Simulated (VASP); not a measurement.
Write the native input for VASP 6.6.1 that does the following.

```yaml
Task: single point
Functional: PBEsol
Potentials_or_basis: VASP PAW PBE potentials, release 64 (Mg, Si)
Cutoff: 520 eV
k_mesh: 16 × 16 × 12
Occupations: gaussian, width 0.15 eV
Spin: no spin polarisation
Dipole_correction: no
Further_INCAR_settings: ALGO = Fast; EDIFF = 1e-07; NBANDS = 10
```

The structure of MgSi lies in POSCAR:

```
MgSi
1.0
    2.9083940000      0.0000000000     -0.0436259100
    0.0000000000      2.9083940000      0.0000000000
   -0.0615514050      0.0000000000      4.1034270000
Mg Si
1 1
Direct
    0.0000000000      0.0000000000      0.0000000000
    0.5000000000      0.5000000000      0.5000000000
```

The cell comes from a database or a generator and needn't be the stable form of this composition.

The cell isn't the ideal one: strain -0.0300 x Voigt [0, 0, 0, 0, 1, 0], atoms carried along.

The input as run:

INCAR

```
PREC = Accurate ; ENCUT = 520
EDIFF = 1E-7 ; ISMEAR = 0
SIGMA = 0.15 ; LREAL = False
LASPH = True ; NELM = 100
ALGO = Fast ; ISIF = 2
LWAVE = False ; LCHARG = False
GGA = PS ; NBANDS = 10
```

KPOINTS

```
Automatic mesh
0
Gamma
  16 16 12
```

Potentials or basis: VASP PAW PBE potentials, release 64 (Mg, Si).

The run is started by

```sh
$ cat potpaw_PBE.64/Mg/POTCAR potpaw_PBE.64/Si/POTCAR > POTCAR
$ mpirun -np 1 vasp_std > vasp.out
```

It gave:

* Pressure: -1.5 GPa
* Band gap on the k mesh: none (metal or under the smearing width)

Caveat: the PAW data sets were made with another functional, which shifts forces and pressure a little.

Wall time 73 s on 1 thread of Intel(R) Xeon(R) 6975P-C (Granite Rapids), on a shared host, peak memory 0.43 GiB.
